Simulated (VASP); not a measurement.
A calculation with VASP 6.6.1 of SrCrO3 (ASE script, structure from a POSCAR):

File run.py:

```python
from ase.calculators.vasp import Vasp
from ase.dft.bandgap import bandgap
from ase.io import read

atoms = read('POSCAR')
atoms.set_initial_magnetic_moments([0.0, 3.0, 0.0, 0.0, 0.0])
calc = Vasp(
    directory='calc',
    xc='pbe',
    pp='PBE',
    setups='recommended',
    prec='Accurate',
    encut=520,
    ediff=1e-07,
    ismear=0,
    sigma=0.1,
    lreal=False,
    lasph=True,
    nelm=100,
    algo='Normal',
    isif=2,
    lwave=False,
    lcharg=True,
    ispin=2,
    lorbit=11,
    lmaxmix=4,
    lelf=True,
    lvhar=True,
    kpts=[7, 7, 7],
    gamma=True,
)
atoms.calc = calc

print('energy (eV):', atoms.get_potential_energy())
print('free energy (eV):', atoms.get_potential_energy(force_consistent=True))
print('forces (eV/A):')
print(atoms.get_forces())
print('stress (eV/A^3, Voigt):', atoms.get_stress())
print('Fermi level (eV):', calc.get_fermi_level())
print('moment (muB):', atoms.get_magnetic_moment())
print('site moments (muB):', atoms.get_magnetic_moments())
gap, top, bottom = bandgap(calc)
print('band gap (eV):', gap, 'from (spin, k, band)', top, 'to', bottom)
```

The input POSCAR:

```
SrCrO3
1.0
    3.8932040000      0.0000000000      0.0000000000
    0.0000000000      3.8932040000      0.0000000000
    0.0000000000      0.0000000000      3.8932040000
Sr Cr O
1 1 3
Direct
    0.5000000000      0.5000000000      0.5000000000
    0.0000000000      0.0000000000      0.0000000000
    0.0000000000      0.0000000000      0.5000000000
    0.0000000000      0.5000000000      0.0000000000
    0.5000000000      0.0000000000      0.0000000000
```

Potentials or basis: VASP PAW PBE potentials, release 64 (Sr_sv, Cr_pv, O).

The run is started by

```sh
$ python run.py
```

The cell comes from a database or a generator and needn't be the stable form of this composition.

Q: Write the same calculation in another form: native input, structure from a POSCAR.

A: As run:

File INCAR:

```
SYSTEM = SrCrO3
PREC = Accurate
ENCUT = 520
EDIFF = 1E-6
ISMEAR = 0
SIGMA = 0.1
LREAL = .False.
LASPH = .True.
NELM = 100
ALGO = Normal
ISIF = 2
LWAVE = .False.
LCHARG = .False.
ISPIN = 2
MAGMOM = 0 3 0 0 0
LORBIT = 11
LMAXMIX = 4
GGA = PE
NBANDS = 32
```

KPOINTS

```
Automatic mesh
0
Gamma
  7 7 7
  0 0 0
```

Contents of POSCAR:

```
SrCrO3
3.8932
    1.000001027432      0.000000000000      0.000000000000
    0.000000000000      1.000001027432      0.000000000000
    0.000000000000      0.000000000000      1.000001027432
Sr Cr O
1 1 3
Direct
    0.5000000000      0.5000000000      0.5000000000
    0.0000000000      0.0000000000      0.0000000000
    0.0000000000      0.0000000000      0.5000000000
    0.0000000000      0.5000000000      0.0000000000
    0.5000000000      0.0000000000      0.0000000000
```

Potentials or basis: VASP PAW PBE potentials, release 64 (Sr_sv, Cr_pv, O).

Command:

```bash
$ cat potpaw_PBE.64/Sr_sv/POTCAR potpaw_PBE.64/Cr_pv/POTCAR potpaw_PBE.64/O/POTCAR > POTCAR
$ mpirun -np 1 vasp_std > vasp.out
```

Both were run:

|  | ASE script, structure from a POSCAR | native input, structure from a POSCAR |
| --- | --- | --- |
| Pressure | -5.4 GPa | -5.5 GPa |
| Band gap on the k mesh | none (metal or under the smearing width) | none (metal or under the smearing width) |
| Net moment | 2.00 μB per cell | 2.00 μB per cell |
| Site moments | Sr +0.00; Cr +1.88; O +0.01 μB | Sr +0.00; Cr +1.88; O +0.01 μB |
| Valence electrons inside the program's atomic spheres | Sr 7.99; Cr 10.71; O 5.01 | Sr 7.99; Cr 10.71; O 5.01 |

Keys that steer only the numerical path or the files written may differ.

Caveat: a cell with one magnetic atom can't hold antiferromagnetic order, which such compounds often take; semilocal functionals often make such compounds metallic where correlation or magnetic order opens a gap, which also shifts bond lengths.

Timing: of two timed runs behind this (PBE single point; inputs of 5 atoms), the shorter needed 69 s of wall time and the longer 74 s, on one MPI rank of Intel Xeon Platinum 8488C (Sapphire Rapids). The hosts were shared, so the times are rough.
